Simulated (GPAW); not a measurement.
## GdIn in GPAW: convergence with density grid spacing (A)

Input of the first run (density grid spacing (A) 0.2); the others differ in this setting and in those tied to it:

Contents of run.py:

```python
from ase import Atoms
from ase.dft.bandgap import bandgap
from ase.io import write
from ase.units import GPa
from gpaw import GPAW, PW

atoms = Atoms(['Gd', 'In'],
              cell=[[3.83, 0.0, 0.0],
                    [0.0, 3.83, 0.0],
                    [0.0, 0.0, 3.83]],
              scaled_positions=[[0.0, 0.0, 0.0],
                                [0.5, 0.5, 0.5]],
              pbc=True)
atoms.set_initial_magnetic_moments([7.0, 0.0])

calc = GPAW(mode=PW(800),
            h=0.2,
            xc='LDA',
            kpts={'size': (5, 5, 5), 'gamma': True},
            occupations={'name': 'fermi-dirac', 'width': 0.05},
            nbands=30,
            convergence={'density': 1e-05, 'energy': 1e-05},
            maxiter=100,
            txt='gpaw.txt')
atoms.calc = calc
energy = atoms.get_potential_energy()
forces = atoms.get_forces()
stress = atoms.get_stress()
calc.write('gs.gpw')
write('result.traj', atoms)
print(f'Energy: {energy:.6f} eV')
print('Forces (eV/A):')
print(forces.round(4))
print('Stress (GPa):', (stress / GPa).round(3))
print('Moments:', calc.get_magnetic_moments().round(3))
print('Fermi level:', round(calc.get_fermi_level(), 4), 'eV')
print(f'Gap: {bandgap(calc)[0]:.4f} eV, direct: {bandgap(calc, direct=True)[0]:.4f} eV')
```

Potentials or basis: the program's PAW data sets (release 1.2.1) made for this functional, pw.

Run with:

```bash
$ OMP_NUM_THREADS=1 python run.py
```

Hardware: 1 thread of Intel(R) Xeon(R) Platinum 8488C (Sapphire Rapids) (shared host).

```csv
density grid spacing (A),"energy less the tightest run, at zero smearing (meV/atom)",SCF cycles,CPU time (s),peak memory (GiB)
0.24,refused,-,-,-
0.2,0.15,20,31,0.2
0.17,0.01,20,40,0.21
0.15,0.00,20,52,0.23
0.13,0.00,20,55,0.25
0.11,0.00,20,81,0.3
0.09,0.00,20,140,0.45
```

Against the tightest run, the energy stays within 1 meV/atom from 0.2 on. The tightest run that finished is the yardstick and may itself not be fully converged.

Caveat, for the tightest run too: one-centre terms of the f shell are cut off; spin-orbit coupling is left out, which moves the levels of the heavy elements; without U or exact exchange the f levels are misplaced, which can shift volumes. The state reached can hang on the start; a lower one may exist.
